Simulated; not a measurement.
ScAg₄: a fit and a missing row

ScAg₄, I4/m, a = 6.523 Å, c = 4.038 Å. The structure is a COD entry; whether it is the stable form wasn't checked. The program: PBEsol, PAW, 420 eV, Γ-centred 10×10×10 mesh on 5 atoms, Gaussian smearing 0.10 eV; no spin polarisation. Shape and atoms are relaxed at each volume; pressure is positive in compression.

| V (Å³/atom) | P (GPa) |
| --- | --- |
| 16.149 | 8.22 |
| 16.665 | 3.73 |
| 17.180 | 0.00 |
| 17.696 | ? |
| 18.211 | -5.64 |

Problem. Take V0 = 17.180 Å³/atom, fit the third-order Birch–Murnaghan form to the other rows, and predict the missing pressure.

Solution. With the Eulerian strain f = ½[(V0/V)^(2/3) − 1] and y = P/[3f(1 + 2f)^(5/2)], the form is the line y = B0 + 1.5 B0 (B0′ − 4) f. Rows (f, y): 0.02106, 117.4; 0.01025, 115.3; -0.01905, 108.8. Means f = 0.004087, y = 113.83; Σ(Δf)² = 0.0008614, ΣΔfΔy = 0.1860; the slope is their ratio. y = 113.0 + 216.0 f GPa, so B0 = 113.0 GPa and B0′ = 4 + 2 × (216.0)/(3 × 113.0) = 5.27. At V = 17.696, f = -0.00977, y = 110.89 and P = -3.09 GPa. The run gave -3.09 GPa, the same to the digits shown.

Wall-clock times with 5 atoms in the input, where recorded: PBEsol fixed-volume relaxation (4 runs), 71 to 85 s each; PBEsol cell relaxation, 3.3 min. They ran on one thread of Arm Neoverse V1. The times give a sense of scale, and aren't a controlled comparison. The hosts were shared, so the times are rough. The program was a development build.
